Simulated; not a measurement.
# Relaxing ScB₂

These are results of an electronic-structure code, DFT PBEsol, scalar-relativistic, plane waves, PAW, not measurements. Run with 420 eV cutoff, 15×15×12 k-mesh, Gaussian smearing of 0.10 eV, no spin polarisation.

What was changed: relaxed at 5 GPa.

Other phases may be more stable at this pressure.

Command:

```bash
dft run input.yaml --threads 1 --pin off --max-ram 1331MiB --backend cpu --events-out ev --progress --plain --runs-dir out
```

Input:

```yaml
crystal:
  lattice:
    - [3.1021035579, 0.0, 0.0]
    - [-1.551051779, 2.6865004863, 0.0]
    - [0.0, 0.0, 3.4532836728]
  atoms:
    - { symbol: Sc, position: [0.0, 0.0, 0.0] }
    - { symbol: B, position: [0.3333333333, 0.6666666667, 0.5] }
    - { symbol: B, position: [0.6666666667, 0.3333333333, 0.5] }
basis:
  ecutwfc: 420
kpoints:
  mp_grid: { grid: [15, 15, 12] }
hamiltonian:
  xc: pbesol
scf:
  occupations: { method: gaussian, width: 0.1 }
output:
  forces: true
  stress: true
  eigenvalues: true
relax:
  adjacent_minimum: "off"
  f_tol: 0.008
  max_steps: 50
  cell: { stress_tol: 0.08, p_target: 5.0 }
```

F is the free energy. Steps run on the plane waves of an earlier cell, but the last one, and at times one on the way, on a freshly chosen basis, so a repeated geometry can differ a little in energy. The relaxation lowers the enthalpy F + PV at the target pressure, so F itself can rise.

Steps:

```json
{"step": "1", "F − F(1) (eV)": "0.0000", "largest force component (eV/Å)": "0.000", "V (Å³/atom)": "9.593", "P (GPa)": "5.08"}
{"step": "2", "F − F(1) (eV)": "0.0001", "largest force component (eV/Å)": "0.000", "V (Å³/atom)": "9.592", "P (GPa)": "5.07"}
{"step": "3", "F − F(1) (eV)": "-0.0001", "largest force component (eV/Å)": "0.000", "V (Å³/atom)": "9.594", "P (GPa)": "5.03"}
{"step": "4", "F − F(1) (eV)": "-0.0001", "largest force component (eV/Å)": "0.000", "V (Å³/atom)": "9.594", "P (GPa)": "5.03"}
```

Relaxed structure:

```cif
data_structure
_symmetry_space_group_name_H-M 'P 1'
_symmetry_Int_Tables_number 1
_cell_length_a 3.1037
_cell_length_b 3.1037
_cell_length_c 3.4502
_cell_angle_alpha 90.000
_cell_angle_beta 90.000
_cell_angle_gamma 120.000
_cell_volume 28.78
loop_
_atom_site_label
_atom_site_type_symbol
_atom_site_fract_x
_atom_site_fract_y
_atom_site_fract_z
_atom_site_occupancy
Sc1 Sc 0.00000 0.00000 0.00000 1
B1 B 0.33333 0.66667 0.50000 1
B2 B 0.66667 0.33333 0.50000 1
```

It takes space group P6/mmm (No. 191, hexagonal). The conventional cell has a = 3.104 Å, b = 3.104 Å, c = 3.450 Å, α = 90.00°, β = 90.00°, γ = 120.00°. Sc (site symmetry 6/mmm) is surrounded by 12 B at 2.49 Å. Around B (site symmetry -6m2) lie 3 B at 1.79 Å.

The run converged. The run took about 11 core-seconds.